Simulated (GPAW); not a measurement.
# C (P6_3/mmc) in GPAW: relaxation of cell and atoms with OLYP+D4

Aim: the relaxation of cell and atoms of C with OLYP+D4.

The COD entry that gives the cell may itself be a prediction, so a difference from it is no test against experiment.

Program: GPAW 26.7.0. These are calculated values, not measurements. Logs are shortened: lines on timing, memory, paths and dates and some standing lists are left out, and cuts for length are marked. The log counts tension as positive stress, the text compression.

## 1. Starting point

It takes space group P6_3/mmc (No. 194, hexagonal). Conventional cell: a = 2.522 Å, b = 2.522 Å, c = 8.237 Å, α = 90.00°, β = 90.00°, γ = 120.00°. Around C (site symmetry 3m) lie 4 C at 1.54 Å. Around C (site symmetry 3m) lie 4 C at 1.54 Å.

This is a hexagonal form of diamond, not graphite.

## 2. Relaxation of cell and atoms, OLYP+D4

Input file run.py:

```python
from ase.calculators.mixing import SumCalculator
from ase.filters import FrechetCellFilter
from ase.io import write
from ase.optimize import LBFGS
from ase.spacegroup import crystal
from dftd4.ase import DFTD4
from gpaw import GPAW, PW, setup_paths

setup_paths.insert(0, '.')

# C 4f
# C 4e
atoms = crystal(['C', 'C'],
                basis=[[0.6666666667, 0.3333333333, 0.84375],
                       [0.0, 0.0, 0.90625]],
                spacegroup=194, setting=1,  # P6_3/mmc
                cellpar=[2.5221, 2.5221, 8.2371, 90.0, 90.0, 120.0],
                primitive_cell=True)

calc = GPAW(mode=PW(800),
            xc='GGA_X_OPTX+GGA_C_LYP',
            kpts={'size': (7, 7, 2), 'gamma': True},
            occupations={'name': 'fermi-dirac', 'width': 0.05},
            nbands=32,
            convergence={'density': 1e-05, 'energy': 1e-05},
            maxiter=150,
            txt='gpaw.txt')
atoms.calc = SumCalculator([calc, DFTD4(method='olyp')])
opt = LBFGS(FrechetCellFilter(atoms), trajectory='relax.traj', logfile='-')
done = opt.run(fmax=0.05, steps=100)
calc.write('gs.gpw')
write('result.traj', atoms)
print('Converged:', done)
print('Cell:', atoms.cell.cellpar().round(4))
print('Volume:', round(atoms.get_volume(), 4))
print(atoms.get_scaled_positions().round(5))
```

Potentials or basis: PAW data sets generated in the run's folder for this functional, pw.

On the command line:

```
$ gpaw-setup -f GGA_X_OPTX+GGA_C_LYP C
$ OMP_NUM_THREADS=1 python run.py
```

gpaw.txt:

```text
__  _  _
 | _ |_)|_||  |
 |__||  | ||/\| - 26.7.0

Input parameters:
  mode=PW(ecut=800.0),
  convergence={'density': 1e-05, 'energy': 1e-05},
  kpts=MonkhorstPack(size=(7, 7, 2), gamma=True),
  maxiter=150,
  nbands=32,
  occupations=Occupations(name='fermi-dirac', width=0.05),
  xc=XC(name='GGA_X_OPTX+GGA_C_LYP')

Diagonalizing LCAO Hamiltonian
Converting LCAO to pw mode

       C
           C
           C
       C

       CC

        C
       C

Atoms  # Å, Bohr magnetons
|   | symbol |         x |        y |        z |    initial magnetic moments |
|---|--------|-----------|----------|----------|-----------------------------|
| 0 |      C |  1.261050 | 0.728068 | 6.950053 | ( 0.0000,  0.0000,  0.0000) |
| 1 |      C | -0.000000 | 1.456135 | 2.831503 | ( 0.0000,  0.0000,  0.0000) |
| 2 |      C | -0.000000 | 1.456135 | 1.287047 | ( 0.0000,  0.0000,  0.0000) |
| 3 |      C |  1.261050 | 0.728068 | 5.405597 | ( 0.0000,  0.0000,  0.0000) |
| 4 |      C |  0.000000 | 0.000000 | 7.464872 | ( 0.0000,  0.0000,  0.0000) |
| 5 |      C |  0.000000 | 0.000000 | 3.346322 | ( 0.0000,  0.0000,  0.0000) |
| 6 |      C |  0.000000 | 0.000000 | 0.772228 | ( 0.0000,  0.0000,  0.0000) |
| 7 |      C |  0.000000 | 0.000000 | 4.890778 | ( 0.0000,  0.0000,  0.0000) |

Unit cell  # Å
| periodic |         x |        y |        z |  lengths |     angles |
|----------|-----------|----------|----------|----------|------------|
|      yes |  2.522100 | 0.000000 | 0.000000 | 2.522100 |  90.000000 |
|      yes | -1.261050 | 2.184203 | 0.000000 | 2.522100 |  90.000000 |
|      yes |  0.000000 | 0.000000 | 8.237100 | 8.237100 | 120.000000 |

Number of symmetries: 12
Symmetry operations  # r_c * U_cc + t_c -> r_c
|    | kind |            matrix            |
|----|------|------------------------------|
|  0 |  σ   |  1, 1, 0,  0,-1, 0,  0, 0, 1 |
|  1 |  S6  |  1, 1, 0, -1, 0, 0,  0, 0,-1 |
|  2 |  E   |  1, 0, 0,  0, 1, 0,  0, 0, 1 |
|  3 |  C2  |  1, 0, 0, -1,-1, 0,  0, 0,-1 |
|  4 |  C2  |  0, 1, 0,  1, 0, 0,  0, 0,-1 |
|  5 |  C3  |  0, 1, 0, -1,-1, 0,  0, 0, 1 |
|  6 |  S6  |  0,-1, 0,  1, 1, 0,  0, 0,-1 |
|  7 |  σ   |  0,-1, 0, -1, 0, 0,  0, 0, 1 |
|  8 |  σ   | -1, 0, 0,  1, 1, 0,  0, 0, 1 |
|  9 |  i   | -1, 0, 0,  0,-1, 0,  0, 0,-1 |
| 10 |  C3  | -1,-1, 0,  1, 0, 0,  0, 0, 1 |
| 11 |  C2  | -1,-1, 0,  0, 1, 0,  0, 0,-1 |

BZ-sampling:
  Number of BZ points: 98
  Number of IBZ points: 16

  Monkhorst-Pack size: [7, 7, 2]
  Monkhorst-Pack shift: [0.0, 0.0, 0.25]

K-points  # in reciprocal-cell coordinates
|     |                                coordinates |     weight |
|-----|--------------------------------------------|------------|
|   0 | (  0.00000000,   0.00000000,   0.00000000) | 0.01020408 |
|   1 | (  0.00000000,   0.00000000,   0.50000000) | 0.01020408 |
|   2 | (  0.14285714,   0.00000000,   0.00000000) | 0.06122449 |
|   3 | (  0.14285714,   0.00000000,   0.50000000) | 0.06122449 |
|   4 | (  0.28571429,  -0.14285714,   0.00000000) | 0.06122449 |
|   5 | (  0.28571429,  -0.14285714,   0.50000000) | 0.06122449 |
|   6 | (  0.28571429,   0.00000000,   0.00000000) | 0.06122449 |
|   7 | (  0.28571429,   0.00000000,   0.50000000) | 0.06122449 |
|   8 | (  0.42857143,  -0.14285714,   0.00000000) | 0.12244898 |
|   9 | (  0.42857143,  -0.14285714,   0.50000000) | 0.12244898 |
| ... |                                            |            |
|  15 | (  0.42857143,   0.42857143,   0.50000000) | 0.06122449 |

Plane wave coefficients: 2346
Cutoff: 800.0 eV
[... 336 lines left out ...]
Fermi level: 14.628
Eigenvalues  # (at kpt = [0.000, 0.000, 0.000])
| band index |      eig [eV] | occ [0-2] |
|------------|---------------|-----------|
|          0 |        -9.462 |     2.000 |
|        ... |               |           |
|          8 |         9.312 |     2.000 |
|          9 |        10.429 |     2.000 |
|         10 |        10.429 |     2.000 |
|         11 |        10.578 |     2.000 |
|         12 |        10.578 |     2.000 |
|         13 |        12.157 |     2.000 |
[... 8 lines left out ...]
|         22 |        20.333 |     0.000 |
|         23 |        20.333 |     0.000 |
|        ... |               |           |
|         31 |        29.693 |     0.000 |

Gap: 4.456 eV
Transition (v -> c):
  (s=0, k=0, n=15, [0.00, 0.00, 0.00]) -> (s=0, k=10, n=16, [0.43, 0.00, 0.00])
Direct/indirect transitions are different
Direct gap: 5.218 eV
Transition at: (s=0, k=0, n=15, [0.00, 0.00, 0.00])

Stress tensor  # eV/Ang^3
|         x |        y |         z |
|-----------|----------|-----------|
|  0.020309 | 0.000000 | -0.000000 |
|  0.000000 | 0.020309 |  0.000000 |
| -0.000000 | 0.000000 | -0.045995 |

Forces  # eV/Ang
|        x |        y |        z |
|----------|----------|----------|
|  0.00000 | -0.00000 |  0.08837 |  # C    0
|  0.00000 |  0.00000 |  0.08837 |  # C    1
| -0.00000 |  0.00000 | -0.08837 |  # C    2
|  0.00000 | -0.00000 | -0.08837 |  # C    3
| -0.00000 |  0.00000 |  0.07174 |  # C    4
|  0.00000 | -0.00000 |  0.07174 |  # C    5
|  0.00000 | -0.00000 | -0.07174 |  # C    6
| -0.00000 |  0.00000 | -0.07174 |  # C    7

Interpolating wave functions to new cell

       C
           C
           C
       C

       CC

        C
       C

Atoms  # Å, Bohr magnetons
|   | symbol |         x |         y |        z |    initial magnetic moments |
|---|--------|-----------|-----------|----------|-----------------------------|
| 0 |      C |  1.249672 |  0.721498 | 6.930343 | ( 0.0000,  0.0000,  0.0000) |
| 1 |      C | -0.000000 |  1.442997 | 2.832048 | ( 0.0000,  0.0000,  0.0000) |
| 2 |      C | -0.000000 |  1.442997 | 1.266246 | ( 0.0000,  0.0000,  0.0000) |
| 3 |      C |  1.249672 |  0.721498 | 5.364540 | ( 0.0000,  0.0000,  0.0000) |
| 4 |      C | -0.000000 |  0.000000 | 7.442309 | ( 0.0000,  0.0000,  0.0000) |
| 5 |      C |  0.000000 | -0.000000 | 3.344015 | ( 0.0000,  0.0000,  0.0000) |
| 6 |      C |  0.000000 | -0.000000 | 0.754279 | ( 0.0000,  0.0000,  0.0000) |
| 7 |      C | -0.000000 |  0.000000 | 4.852574 | ( 0.0000,  0.0000,  0.0000) |

Unit cell  # Å
| periodic |         x |         y |         z |  lengths |     angles |
|----------|-----------|-----------|-----------|----------|------------|
|      yes |  2.499344 | -0.000000 |  0.000000 | 2.499344 |  90.000000 |
|      yes | -1.249672 |  2.164495 | -0.000000 | 2.499344 |  90.000000 |
|      yes |  0.000000 |  0.000000 |  8.196588 | 8.196588 | 120.000000 |
[... 188 lines left out ...]
Forces  # eV/Ang
|        x |        y |        z |
|----------|----------|----------|
|  0.00000 | -0.00000 | -0.42317 |  # C    0
| -0.00000 |  0.00000 | -0.42317 |  # C    1
| -0.00000 |  0.00000 |  0.42317 |  # C    2
|  0.00000 |  0.00000 |  0.42317 |  # C    3
|  0.00000 |  0.00000 | -0.46840 |  # C    4
|  0.00000 | -0.00000 | -0.46840 |  # C    5
|  0.00000 |  0.00000 |  0.46840 |  # C    6
|  0.00000 |  0.00000 |  0.46840 |  # C    7

Interpolating wave functions to new cell

       C
           C
           C
       C

       CC

        C
       C

Atoms  # Å, Bohr magnetons
|   | symbol |         x |         y |        z |    initial magnetic moments |
|---|--------|-----------|-----------|----------|-----------------------------|
| 0 |      C |  1.242935 |  0.717609 | 6.910572 | ( 0.0000,  0.0000,  0.0000) |
| 1 |      C | -0.000000 |  1.435218 | 2.824169 | ( 0.0000,  0.0000,  0.0000) |
| 2 |      C | -0.000000 |  1.435218 | 1.262235 | ( 0.0000,  0.0000,  0.0000) |
| 3 |      C |  1.242935 |  0.717609 | 5.348638 | ( 0.0000,  0.0000,  0.0000) |
| 4 |      C | -0.000000 |  0.000000 | 7.420263 | ( 0.0000,  0.0000,  0.0000) |
| 5 |      C |  0.000000 | -0.000000 | 3.333859 | ( 0.0000,  0.0000,  0.0000) |
| 6 |      C |  0.000000 | -0.000000 | 0.752544 | ( 0.0000,  0.0000,  0.0000) |
| 7 |      C | -0.000000 |  0.000000 | 4.838948 | ( 0.0000,  0.0000,  0.0000) |

Unit cell  # Å
| periodic |         x |         y |        z |  lengths |     angles |
|----------|-----------|-----------|----------|----------|------------|
|      yes |  2.485870 | -0.000000 | 0.000000 | 2.485870 |  90.000000 |
|      yes | -1.242935 |  2.152827 | 0.000000 | 2.485870 |  90.000000 |
|      yes |  0.000000 |  0.000000 | 8.172807 | 8.172807 | 120.000000 |

Number of symmetries: 12
Symmetry operations  # r_c * U_cc + t_c -> r_c
|    | kind |            matrix            |
|----|------|------------------------------|
|  0 |  σ   |  1, 1, 0,  0,-1, 0,  0, 0, 1 |
|  1 |  S6  |  1, 1, 0, -1, 0, 0,  0, 0,-1 |
|  2 |  E   |  1, 0, 0,  0, 1, 0,  0, 0, 1 |
|  3 |  C2  |  1, 0, 0, -1,-1, 0,  0, 0,-1 |
|  4 |  C2  |  0, 1, 0,  1, 0, 0,  0, 0,-1 |
|  5 |  C3  |  0, 1, 0, -1,-1, 0,  0, 0, 1 |
|  6 |  S6  |  0,-1, 0,  1, 1, 0,  0, 0,-1 |
|  7 |  σ   |  0,-1, 0, -1, 0, 0,  0, 0, 1 |
|  8 |  σ   | -1, 0, 0,  1, 1, 0,  0, 0, 1 |
|  9 |  i   | -1, 0, 0,  0,-1, 0,  0, 0,-1 |
| 10 |  C3  | -1,-1, 0,  1, 0, 0,  0, 0, 1 |
| 11 |  C2  | -1,-1, 0,  0, 1, 0,  0, 0,-1 |

BZ-sampling:
  Number of BZ points: 98
  Number of IBZ points: 16

  Monkhorst-Pack size: [7, 7, 2]
  Monkhorst-Pack shift: [0.0, 0.0, 0.25]

K-points  # in reciprocal-cell coordinates
|     |                                coordinates |     weight |
|-----|--------------------------------------------|------------|
|   0 | (  0.00000000,   0.00000000,   0.00000000) | 0.01020408 |
|   1 | (  0.00000000,   0.00000000,   0.50000000) | 0.01020408 |
|   2 | (  0.14285714,   0.00000000,   0.00000000) | 0.06122449 |
|   3 | (  0.14285714,   0.00000000,   0.50000000) | 0.06122449 |
|   4 | (  0.28571429,  -0.14285714,   0.00000000) | 0.06122449 |
|   5 | (  0.28571429,  -0.14285714,   0.50000000) | 0.06122449 |
|   6 | (  0.28571429,   0.00000000,   0.00000000) | 0.06122449 |
|   7 | (  0.28571429,   0.00000000,   0.50000000) | 0.06122449 |
|   8 | (  0.42857143,  -0.14285714,   0.00000000) | 0.12244898 |
|   9 | (  0.42857143,  -0.14285714,   0.50000000) | 0.12244898 |
| ... |                                            |            |
|  15 | (  0.42857143,   0.42857143,   0.50000000) | 0.06122449 |

Plane wave coefficients: 2262
Cutoff: 800.0 eV
[... 572 lines left out ...]
|         11 |        11.345 |     2.000 |
|         12 |        11.345 |     2.000 |
|         13 |        12.927 |     2.000 |
[... 8 lines left out ...]
|         22 |        21.380 |     0.000 |
|         23 |        21.380 |     0.000 |
|        ... |               |           |
|         31 |        31.063 |     0.000 |

Gap: 4.646 eV
Transition (v -> c):
  (s=0, k=0, n=15, [0.00, 0.00, 0.00]) -> (s=0, k=10, n=16, [0.43, 0.00, 0.00])
Direct/indirect transitions are different
Direct gap: 5.403 eV
Transition at: (s=0, k=0, n=15, [0.00, 0.00, 0.00])

Stress tensor  # eV/Ang^3
|         x |         y |         z |
|-----------|-----------|-----------|
| -0.141575 | -0.000000 |  0.000000 |
| -0.000000 | -0.141575 |  0.000000 |
|  0.000000 |  0.000000 | -0.142964 |

Forces  # eV/Ang
|        x |        y |        z |
|----------|----------|----------|
| -0.00000 |  0.00000 | -0.02241 |  # C    0
|  0.00000 | -0.00000 | -0.02241 |  # C    1
|  0.00000 | -0.00000 |  0.02241 |  # C    2
| -0.00000 |  0.00000 |  0.02241 |  # C    3
|  0.00000 | -0.00000 | -0.02812 |  # C    4
| -0.00000 |  0.00000 | -0.02812 |  # C    5
| -0.00000 |  0.00000 |  0.02812 |  # C    6
|  0.00000 | -0.00000 |  0.02812 |  # C    7

# Writing to gs.gpw (mode='')
```

Wall time 3.6 min (1 thread of Arm Neoverse V1, shared host); peak memory 0.24 GiB.

Results:

```
Free energy                            : -74.9592 eV
Relaxed volume                         : 5.39 Å³/atom
Relaxed cell                           : a = 2.472 Å, b = 2.472 Å, c = 8.149 Å, α = 90.00°, β = 90.00°, γ = 120.00°
Space group after relaxing (to 0.05 Å) : P6_3/mmc (No. 194)
Energy gained by relaxing              : 20.8 meV/atom
Ionic steps                            : 6
Pressure after relaxing                : 0.4 GPa
Largest force after relaxing           : 0.023 eV/Å
Band gap on the k mesh                 : 4.65 eV, indirect (least direct gap 5.40 eV)
Dispersion energy per atom             : -0.803 eV
```

Forces on the atoms (eV/Å):
```
C    0.000  0.000 -0.023
C    0.000  0.000 -0.023
C    0.000  0.000  0.023
C    0.000  0.000  0.023
C    0.000  0.000 -0.023
C    0.000  0.000 -0.023
C    0.000  0.000  0.023
C    0.000  0.000  0.023
```

Stress tensor (GPa, compression positive):
```
0.26 0.00 0.00
0.00 0.26 0.00
0.00 0.00 0.62
```

The path:
| step | energy change (eV) | largest force (eV/Å) | pressure (GPa) | volume (Å³) |
| --- | --- | --- | --- | --- |
| 1 | 0.0000 | 0.3219 | -22.04 | 45.38 |
| 2 | -0.0332 | 0.0870 | -20.39 | 45.19 |
| 3 | -0.1074 | 0.4639 | -12.29 | 44.34 |
| 4 | -0.1417 | 0.4853 | -6.16 | 43.74 |
| 5 | -0.1648 | 0.1888 | 0.25 | 43.13 |
| 6 | -0.1665 | 0.0235 | 0.38 | 43.12 |

Final structure:
```
C
1.0
     2.47184    0.00000    0.00000
    -1.23592    2.14067    0.00000
     0.00000    0.00000    8.14859
C
8
Cartesian
  1.2359 0.7136 6.8810
  0.0000 1.4271 2.8067
  0.0000 1.4271 1.2676
  1.2359 0.7136 5.3419
  0.0000 0.0000 7.3914
  0.0000 0.0000 3.3171
  0.0000 0.0000 0.7572
  0.0000 0.0000 4.8315
```

Caveat: the k mesh is coarse; the real-space grid changes only in steps as the cell moves; an odd mesh through Γ misses points on the zone boundary, where band edges often lie.
